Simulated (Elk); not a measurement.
Crystal: CdTe.

```
Te Cd
1.0
     0.00000    3.20500    3.20500
     3.20500    0.00000    3.20500
     3.20500    3.20500    0.00000
Te Cd
1 1
Direct
  0.75000 0.75000 0.75000
  0.00000 0.00000 0.00000
```

Base run:

| Item | Value |
| --- | --- |
| Program | Elk 11.2.3 (patched build) |
| Functional | PBEsol |
| Potentials or basis | APW+lo |
| rgkmax | 8 |
| k mesh | 7 × 7 × 7 |
| Occupations | fermi-dirac, width 0.05 eV |
| Spin | spin-orbit coupling, no magnetisation |

Its results: band gap on the k mesh 0.47 eV, direct.

Task: The run is repeated on the same cell with these changes: spin from spin-orbit coupling, no magnetisation to no spin polarisation; tasks from [0, 21, 33, 43, 53] to [0, 21]. What comes out?

Result: Band gap on the k mesh 0.75 eV, direct.

Caveats: some core charge leaks from the spheres; spin-orbit coupling enters by a second variation, which tends to give splittings of heavy p shells too low and no reliable volumes (some runs); spin-orbit coupling is left out, which moves the levels of the heavy elements (some runs).

Wall time of the runs with 2 atoms in the input: PBEsol band structure, 14 s; PBEsol band structure with spin-orbit coupling, 1.7 min. They ran on 4 threads of Arm Neoverse V1. Launch command: `OMP_NUM_THREADS=4 elk`. This isn't a like-for-like benchmark. The hosts were shared, so the times are rough.
